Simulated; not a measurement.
## 209Bi fingerprints of the forms of CaBi2O4

Computed with an electronic-structure code: DFT, PBE, plane waves and PAW, scalar-relativistic, 420 eV cutoff. Q(209Bi) = -516.0 mb, I = 9/2. The cells come from the Materials Project (computed, not necessarily observed phases), with the atoms as given or relaxed (PBE, cell held). Spin–orbit coupling is left out, which moves gradients at and beside heavy atoms (Bi) by some per cent and at some sites by far more.

Q: Rank the structures by their largest 209Bi |C_Q|, smallest first.
A. C2/m, 14 atoms in the cell run; Bi sites: (1) 6 O at 2.18–2.68 Å. (2) 6 O at 2.18–2.67 Å.
B. R3m, 14 atoms in the cell run; Bi sites: (1) 4 O at 2.27 Å. (2) 6 O at 2.35–2.46 Å.

A: B (167 MHz), A (482 MHz).

Timing: of two timed runs behind this, the shorter took 32 s of wall time and the longer 9.1 min, on one thread of Arm Neoverse N1 or Intel Xeon Platinum 8375C (Ice Lake). Shared hosts; development build.
